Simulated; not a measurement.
**Pt under changes of volume**

One of the cells (15.080 Å³/atom); the others are scaled copies at fixed shape and fractional positions:

```
Pt
1.0
     0.00000    1.96090    1.96090
     1.96090    0.00000    1.96090
     1.96090    1.96090    0.00000
Pt
1
Direct
  0.00000 0.00000 0.00000
```

- Program: an electronic-structure code
- Functional: r2SCAN
- Potentials or basis: all-electron LAPW, scalar-relativistic
- Cutoff: 270 eV (chosen from the basis error)
- Basis error allowed: 0.001 eV/atom
- k mesh: 12 × 12 × 12
- Occupations: fermi-dirac, width 0.05 eV
- Spin: no spin polarisation

```csv
volume (Å³/atom),energy over the lowest point (meV/atom),pressure (GPa)
14.175,82.65,25.6
14.477,42.23,17.6
14.778,16.06,10.5
15.080,2.48,4.2
15.381,0.00,-1.3
15.683,?,?
15.985,23.22,-10.4
```

Task: What does the run at 15.683 Å³/atom give?

Result: Energy over the lowest point 7.31 meV/atom; pressure -6.2 GPa.

Worked out: A Birch-Murnaghan fit of order 3 (a polynomial in V^(-2/3)) to the other rows has its minimum at 15.30 Å³/atom with B0 = V·E''(V) = 272 GPa and B' = 5.4. It gives 7.28 meV/atom at 15.683 Å³/atom, against the run's 7.31, and -dE/dV = -6.3 GPa, against -6.2.

Energies are extrapolated to zero smearing.

Time and hardware: 7 timed runs behind this (r2SCAN single point) took 19 to 23 s of wall time each (median 22 s), on one thread of Arm Neoverse N1. Launch command: `dft run input.yaml --threads 1 --pin off --max-ram 3072MiB --backend cpu --events-out ev --progress --plain --runs-dir out`. The hosts were shared with other jobs. The program was a development build.
